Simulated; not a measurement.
# Te$_{2}$W: from supercell energies to defect levels (Fe on the W site)

All numbers below come from DFT PBE+D3(BJ), scalar-relativistic, plane waves, PAW. Settings: 420 eV cutoff, 2×2×2 k-mesh, Gaussian smearing of 0.01 eV, collinear spin.

Host crystal, relaxed:

```cif
data_structure
_symmetry_space_group_name_H-M 'P 1'
_symmetry_Int_Tables_number 1
_cell_length_a 3.4999
_cell_length_b 3.4999
_cell_length_c 13.7428
_cell_angle_alpha 90.000
_cell_angle_beta 90.000
_cell_angle_gamma 120.000
_cell_volume 145.79
loop_
_atom_site_label
_atom_site_type_symbol
_atom_site_fract_x
_atom_site_fract_y
_atom_site_fract_z
_atom_site_occupancy
Te1 Te 0.33333 0.66667 0.88284 1
Te2 Te 0.66667 0.33333 0.11716 1
Te3 Te 0.66667 0.33333 0.38284 1
Te4 Te 0.33333 0.66667 0.61716 1
W1 W 0.33333 0.66667 0.25000 1
W2 W 0.66667 0.33333 0.75000 1
```

The Fe on the W site was set at (0.333, 0.667, 0.250) of the host cell, in a supercell of 42 sites (1021 Å³), relaxed at fixed cell in each charge q. The host's Kohn–Sham gap is 0.69 eV and its static dielectric constant 17.6 (mean). For each charge: the supercell's free energy over the neutral one with q electrons exchanged at the valence band top, F(q) − F(0) + qE_v; the image-charge term; and the term that aligns the potential far from the defect with the host's.

Spin-orbit coupling is left out, which matters for the bands and energies of heavy elements.

| q | F(q) − F(0) + qE_v (eV) | image charge (eV) | alignment (eV) |
| --- | --- | --- | --- |
| +1 | -0.021 | 0.093 | -0.283 |
| 0 | 0.000 | 0.000 | 0.000 |
| -1 | 0.337 | 0.093 | 0.213 |

Question: Add the terms and find the levels between neighbouring charges, ε(q/q′) = [A(q′) − A(q)]/(q − q′), with and without the two corrections.

Answer: A(q): -0.211 eV for +1, 0.000 eV for 0, 0.643 eV for -1.
```csv
level,corrected (eV over E_v),uncorrected (eV)
(+1/0),0.21,0.02
(0/-1),0.64,0.34
```

As a check, a point charge in a simple cubic cell of this volume has q²αe²/(2εL) = 0.115 q² eV (e² = 14.40 eV Å, α = 2.837, L = 10.07 Å); the shape of the real cell and the anisotropy of ε can change it somewhat. The term grows as q², so it pushes donor levels down and acceptor levels up. The program doubts the alignment for q = +1, so levels beside it are uncertain by about that term.

Question: Which of these charges is lowest with the Fermi level at the valence band top, at mid-gap and at the conduction band bottom?

Answer: The line A(q) + qE_F that lies lowest gives the charge: +1 at E_F = 0.00 eV, 0 at E_F = 0.34 eV, -1 at E_F = 0.69 eV. In charge +1, -1 the cell has partly filled levels, from a carrier spread over the host's bands, a defect level that the small cell broadens into a band, or a degenerate defect level that the symmetric start can't split, so the levels beside it are doubtful. Without the alignment that the program doubts, the level (+1/0) would lie at -0.07 eV, outside the gap, so these runs don't decide whether the defect changes charge there. Charges beyond those computed could lie lower near the band edges.

Question: The neutral defect forms at 0.78 eV with atoms taken from and returned to the elements. What are the formation energies at those three Fermi levels, and what share of sites would hold the defect at 1200 K with E_F at mid-gap, if the host still stood at that temperature?

Answer: E_f = E_f(0) + A(q) + qE_F = 0.57, 0.78, 0.74 eV. In the dilute limit the share is exp(−E_f/k_BT) = exp(−0.784/0.1034) = 5.1×10⁻⁴, leaving out degeneracy and vibrational entropy. Both elements stand at their elemental potentials, a limit that the host or competing compounds often put out of reach. The small cell and the narrow Kohn–Sham gap leave errors of tenths of an eV or more, which change the share by orders of magnitude.

With the corrections, neutral Fe is the lowest of the three computed charges at mid-gap, but this assignment is fragile. The uncorrected acceptor level lies almost at mid-gap, while the corrected one lies close to the conduction band, and most of that shift comes from potential alignment rather than the image charge.

Iron has two more valence electrons than tungsten, so simple electron counting might suggest a donor. The donor level nevertheless falls in the lower part of the gap or below it, which suggests that the extra electrons stay in Fe-derived d states instead of entering the conduction band. This is plausible because the compact 3d shell overlaps less with Te p orbitals than W 5d does, giving a weaker ligand-field splitting. The weaker Fe–Te bonding probably also contributes to the positive neutral formation energy.

The host here is the trigonal-prismatic 2H polymorph, whereas bulk WTe2 normally adopts the distorted Td structure and is a semimetal, so these gap levels don't carry over to ordinary crystals.

Wall time of the runs with 42 atoms in the input, where recorded: PBE+D3(BJ) single point, 31 s on 4 threads of Arm Neoverse V2; PBE+D3(BJ) relaxation (3 runs), 6.4 to 10 min each on 4 threads of virtual AMD Turin (Zen 5). Launch command: `dft run input.yaml --threads 4 --pin off --max-ram 10240MiB --backend cpu --events-out ev --progress --plain --runs-dir out`. This isn't a like-for-like benchmark. The machines were shared, and the program was a development build.
